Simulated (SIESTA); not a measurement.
MgTe:

```
CELL_PARAMETERS angstrom
0.00000 2.97240 2.97240
2.97240 0.00000 2.97240
2.97240 2.97240 0.00000
ATOMIC_POSITIONS crystal
Te 0.50000 0.50000 0.50000
Mg 0.00000 0.00000 0.00000
```

The cell comes from a database or a generator and needn't be the stable form of this composition.

Base run:

| Quantity | Value |
| --- | --- |
| Program | SIESTA 5.4.2 |
| Functional | PBEsol |
| Potentials or basis | PseudoDojo 0.4 standard (PBEsol files) |
| Basis | DZP (energy shift 0.003 Ry; two zetas on semicore shells) |
| Grid cutoff | 800 Ry |
| Energy shift | 0.003 Ry |
| k mesh | 8 × 8 × 8 |
| Occupations | fermi-dirac, width 0.05 eV |
| Spin | no spin polarisation |

Its results: band gap on the k mesh 0.34 eV, indirect (least direct gap 2.21 eV); pressure 0.2 GPa.

Q: The run is repeated on the same cell with these changes: functional from PBEsol to LDA; potentials or basis from PseudoDojo 0.4 standard (PBEsol files) to PseudoDojo 0.4 standard (LDA files). What comes out?

A: Band gap on the k mesh 0.25 eV, indirect (least direct gap 2.09 eV); pressure -1.2 GPa.

Caveats: spin-orbit coupling is left out, which moves the levels of the heavy elements; the basis of atomic orbitals isn't converged, which shifts pressures, moduli and gaps.

Wall time of the runs with 2 atoms in the input: LDA band structure, 21 s; PBEsol band structure, 21 s. They ran on one thread of Arm Neoverse V2. Launch command of the longer: `siesta MgTe.fdf > MgTe.out 2>&1`. The times give a sense of scale, and aren't a controlled comparison. The hosts were shared with other jobs, which can slow a run.
